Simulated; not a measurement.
**What strain does to MoWS4 (P-6m2)**

MoWS4 (P-6m2) from a database structure, relaxed with r2SCAN+rVV10 in a PAW code. The symmetry is P-6m2 (No. 187, hexagonal); conventional cell a = 3.171 Å, c = 12.464 Å, 18.09 Å³ an atom. Mo has 6 S at 2.40 Å; W has 6 S at 2.41 Å; S has 3 W at 2.41 Å; S has 3 Mo at 2.40 Å.

The axes x, y and z are those of this cell:
```
Mo W S
1.0
     3.17140    0.00000    0.00000
    -1.58570    2.74651    0.00000
     0.00000    0.00000   12.46366
Mo W S
1 1 4
Cartesian
  0.0000 1.8310 0.6348
  1.5857 0.9155 6.8667
  0.0000 1.8310 8.4289
  1.5857 0.9155 -0.9214
  1.5857 0.9155 2.1910
  0.0000 1.8310 5.3044
```

Unstrained: With PBE the valence top lies at Γ and the conduction bottom at K, 0.936 eV higher; the smallest vertical gap, at K, is 1.482 eV. The r2SCAN gap is indirect, 0.995 eV (Γ to K), below the direct gap of 1.581 eV at K. With HSE06 the valence top lies at Γ and the conduction bottom at K, 1.367 eV higher; the smallest vertical gap, at K, is 1.915 eV. Meshes: PBE 12×12×2, r2SCAN 12×12×2, HSE06 6×6×2. Strains are changes of length per length, and xy shears are angles. After each strain the atoms were relaxed again with r2SCAN+rVV10 within the symmetry that the strain leaves, so tilts or polar shifts that break it weren't tested; points keep the names that they have in the unstrained zone. Spin-unpolarised throughout; all numbers are computed.

Changes of the least gap in eV (an overlap counts as a negative gap):
```
                                      strain  volume change (%)  space group     PBE  r2SCAN   HSE06
xy shear, engineering strain (angle) -0.59 %                0.0           Pm  +0.000  +0.000  +0.001
           isotropic +4.23 % on every length              +13.2        P-6m2  -0.623  -0.645  -0.710
                    uniaxial +5.19 % along x               +5.2         Amm2  -0.465  -0.480  -0.521
```

Xy shear, engineering strain (angle) -0.59 %. HSE06: the gap goes from 1.367 to 1.368 eV (+0.001 eV); the edges go from Γ → K to Γ → (1/3, 0.336, 0). Stress change with PBE, compression positive: xx 0.00, yy +0.01, zz -0.01, xy +0.52 GPa.

Isotropic +4.23 % on every length. HSE06: the gap goes from 1.367 to 0.657 eV (-0.710 eV). Stress change with PBE, compression positive: xx -10.38, yy -10.38, zz -2.23 GPa. For HSE06, dE_g/d ln V = -5.7 eV over this step.

Uniaxial +5.19 % along x, other directions held. HSE06: the gap goes from 1.367 to 0.846 eV (-0.521 eV); the edges go from Γ → K to Γ → (0.354, 0.323, -1/2). Stress change with PBE, compression positive: xx -10.01, yy -3.08, zz -0.87 GPa.

Spin-orbit coupling is left out, which matters wherever the heavy atoms make up the band edges.

Where an edge lies off the special points, it is a point of the mesh or the k point where a search put PBE's edge or least direct gap, reused for the other functionals, whose own edges may lie a little apart.

Coordinates of k points refer to the reciprocal vectors of the primitive cell of the runs.

The meshes of the hybrids are coarse, so their gaps aren't converged to the digits shown.

Wall times with 6 atoms in the input: PBE single point (4 runs), 4.1 to 17 s each; r2SCAN single point (4 runs), 11 to 34 s each; HSE06 single point (4 runs), 69 s to 2 min each. They ran on 4 threads of Arm Neoverse V1. Launch command: `dft run input.yaml --threads 4 --pin off --max-ram 4608MiB --backend cpu --events-out ev --progress --plain --runs-dir out`. This isn't a like-for-like benchmark. The hosts were shared with other jobs. The program was a development build.
